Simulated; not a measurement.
Level of theory: DFT PBE, scalar-relativistic, plane waves, PAW. All cells share a 420 eV cutoff and Γ-centred k meshes spaced at most about 0.3 Å⁻¹ (about 0.25 or finer for metals, 2π included). No spin polarisation in the final relaxations.

All energies are static (0 K, no zero-point motion).

Compare these two cells of CdS, each relaxed at this level.

A. Space group Fm-3m (No. 225), cubic, a = 5.495 Å. Cd has 6 S at 2.75 Å; S is surrounded by 6 Cd at 2.75 Å.

B. Space group P-6m2 (No. 187), hexagonal, a = 3.788 Å, c = 3.445 Å. Cd has 6 S at 2.78 Å; S is surrounded by 6 Cd at 2.78 Å.

Question: Which form is favoured at zero pressure, and by what margin per atom?

Answer: A is lower, by 197 meV/atom. A has the rock salt type, space group Fm-3m (No. 225), 20.7 Å³/atom and a gap of 0.26 eV on its mesh; B has the tungsten carbide type, space group P-6m2 (No. 187), 21.4 Å³/atom and no gap. The denser one is the lower, and pressure would at first widen the difference. Origin: A is a Materials Project cell, relaxed; B was invented. A third cell relaxed alike, in P6_3mc (a cell as deposited in COD), lies 136 meV/atom below the lower of the two.

Kohn–Sham gaps at this level usually fall short of measured ones. The zero gap of P-6m2 may come from the functional, which often closes small gaps. Cells relaxed within their symmetry can be saddle points.

Rock salt is clearly favoured over the tungsten carbide type, although cadmium has six sulfur neighbours in both. The difference lies in how these are arranged: octahedrally in rock salt, as a trigonal prism in the other. The prism eclipses the sulfur layers and stacks like ions directly above one another, only 3.445 Å apart along c, closer than any like pair in rock salt. The Cd–S bonds are nevertheless slightly longer and the volume larger, which suggests that repulsion between like ions keeps the lattice from contracting. Prismatic coordination pays off mainly where a partly filled metal d shell can stabilise it, and the filled d shell of Cd(II) offers no such gain.

Neither structure is the ground state, since the P6_3mc cell lies lower still. That cell is presumably wurtzite, the familiar ambient form, whose tetrahedral coordination suits the partly covalent Cd–S bond. Rock salt is known as the high-pressure form, but the transition pressure cannot be estimated without the volume of the P6_3mc cell.

Time and hardware: 3 of the runs behind this (PBE cell relaxation; inputs of 2 to 4 atoms) took 38 s to 4 min of wall time each, on one thread of Intel Xeon at 2.5 GHz (Skylake/Cascade Lake). Launch command: `dft run input.yaml --threads 1 --pin off --max-ram 2560MiB --backend cpu --events-out ev --progress --plain --runs-dir out`. The hosts were shared, and the program was a development build.
